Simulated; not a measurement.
RbAlF4 (started from an entry of an open crystallographic database) was relaxed with 4 functionals in a plane-wave code, cell and atoms free, the symmetry of the start kept (meshes: PBE 6×6×4, r2SCAN 6×6×4, PBEsol 6×6×4, LDA 6×6×4). No spin polarisation and no zero-point or thermal motion.

The PBE result:
```cif
data_structure
_symmetry_space_group_name_H-M 'P4/mmm'
_symmetry_Int_Tables_number 123
_cell_length_a 3.7193
_cell_length_b 3.7193
_cell_length_c 6.4062
_cell_angle_alpha 90.000
_cell_angle_beta 90.000
_cell_angle_gamma 90.000
_cell_volume 88.62
loop_
_atom_site_label
_atom_site_type_symbol
_atom_site_symmetry_multiplicity
_atom_site_Wyckoff_symbol
_atom_site_fract_x
_atom_site_fract_y
_atom_site_fract_z
_atom_site_occupancy
Rb1 Rb 1 d 0.50000 0.50000 0.50000 1
Al1 Al 1 a 0.00000 0.00000 0.00000 1
F1 F 2 f 0.50000 0.00000 0.00000 1
F2 F 2 g 0.00000 0.00000 0.27833 1
```

It is tetragonal, P4/mmm (No. 123); conventional cell a = 3.719 Å, c = 6.406 Å, 14.77 Å³ an atom. Around Rb lie 8 F at 2.99 Å; around Al lie 6 F at 1.78–1.86 Å; around F lie 2 Al at 1.86 Å; around F lie 1 Al at 1.78 Å and 4 Rb at 2.99 Å.

**Question.** Order the functionals by the relaxed volume, smallest first.
A. r2SCAN
B. PBEsol
C. PBE
D. LDA

**Answer.** D (13.26 Å³/atom), A (13.97 Å³/atom), B (14.09 Å³/atom), C (14.77 Å³/atom).

**Question.** What lattice does LDA give?

**Answer.** a = 3.606 Å, c = 6.118 Å; the volume differs by -10.2 % from PBE's. Rb is surrounded by 8 F at 2.87 Å; Al is surrounded by 6 F at 1.75–1.80 Å; F is surrounded by 2 Al at 1.80 Å (further sites aren't listed).

**Question.** What lattice does r2SCAN give?

**Answer.** a = 3.658 Å, c = 6.265 Å; the volume differs by -5.4 % from PBE's. Rb is surrounded by 8 F at 2.93 Å; Al is surrounded by 6 F at 1.76–1.83 Å; F is surrounded by 2 Al at 1.83 Å (further sites aren't listed).

**Question.** Held at the r2SCAN cell, what mean stress do LDA and PBE find, and does its sign point to their own minimum?

**Answer.** Yes. LDA -3.38 GPa, and its relaxed volume is -5.1 % from r2SCAN's; PBE +4.09 GPa, and its relaxed volume is +5.7 % from r2SCAN's. Compression counts positive, so a positive stress asks for a larger cell.

Wall times with 6 atoms in the input: LDA single point, 2.3 s; PBE band structure, 3.4 s; PBE relaxation, 9.8 s; PBEsol relaxation, 10 s; LDA relaxation, 12 s; r2SCAN relaxation, 16 s. They ran on 2 threads of AMD EPYC 7R13 (Zen 3). Launch command: `dft run input.yaml --threads 2 --pin off --max-ram 18432MiB --backend cpu --events-out ev --progress --plain --runs-dir out`. This isn't a like-for-like benchmark. The hosts were shared, so the times are rough. The program was a development build.
